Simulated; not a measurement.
B2W:

```
CELL_PARAMETERS angstrom
3.02000 0.00000 0.00000
-1.51000 2.61540 0.00000
0.00000 0.00000 3.05000
ATOMIC_POSITIONS crystal
W 0.00000 0.00000 0.00000
B 0.66667 0.33333 0.50000
B 0.33333 0.66667 0.50000
```

| Quantity | Value |
| --- | --- |
| Program | unnamed code |
| Task | relaxation of cell and atoms |
| Functional | RPBE |
| Potentials or basis | built-in PAW |
| Cutoff | 420 eV (not typed: the program's choice for these potentials) |
| k mesh | 10 × 10 × 9 |
| Occupations | fermi-dirac, width 0.05 eV |
| Spin | no spin polarisation |

At the start: volume 8.03 Å³/atom.

Problem. How do energy, volume and symmetry change on relaxing?

Solution. It ends after 10 steps and the volume is 8.98 Å³/atom (+11.8 %); space group P6/mmm (No. 191, to 0.05 Å).

The path:
| step | energy change (eV) | largest force (eV/Å) | volume (Å³) |
| --- | --- | --- | --- |
| 1 | 0.0000 | 0.0000 | 24.09 |
| 2 | -0.3490 | 0.0000 | 26.16 |
| 3 | -0.3843 | 0.0000 | 26.74 |
| 4 | -0.3971 | 0.0000 | 27.08 |
| 5 | -0.4010 | 0.0000 | 26.95 |
| 6 | -0.4011 | 0.0000 | 26.91 |
| 7 | -0.4011 | 0.0000 | 26.91 |
| 8 | -0.4082 | 0.0000 | 26.91 |
| 9 | -0.4082 | 0.0000 | 26.93 |
| 10 | -0.4082 | 0.0000 | 26.93 |

Final structure:
```
W B
1.0
     3.04160    0.00000    0.00000
    -1.52080    2.63411    0.00000
     0.00000    0.00000    3.36128
W B
1 2
Direct
  0.00000 0.00000 0.00000
  0.66667 0.33333 0.50000
  0.33333 0.66667 0.50000
```

Caveat: the plane-wave basis is chosen anew once the cell has moved, so the energies of steps on either side of that aren't comparable; the PAW data sets come from PBE, with cores solved anew for the run's functional, which leaves a small shift of forces and pressure.

Timing: the RPBE cell relaxation behind this (3 atoms in its input) took 7.8 s (wall time) on 2 threads of Arm Neoverse V2, with a peak memory of 0.31 GiB. Command: `dft run input.yaml --threads 2 --pin off --max-ram 5632MiB --backend cpu --events-out ev --progress --plain --runs-dir out`. The host was shared, and the program was a development build.
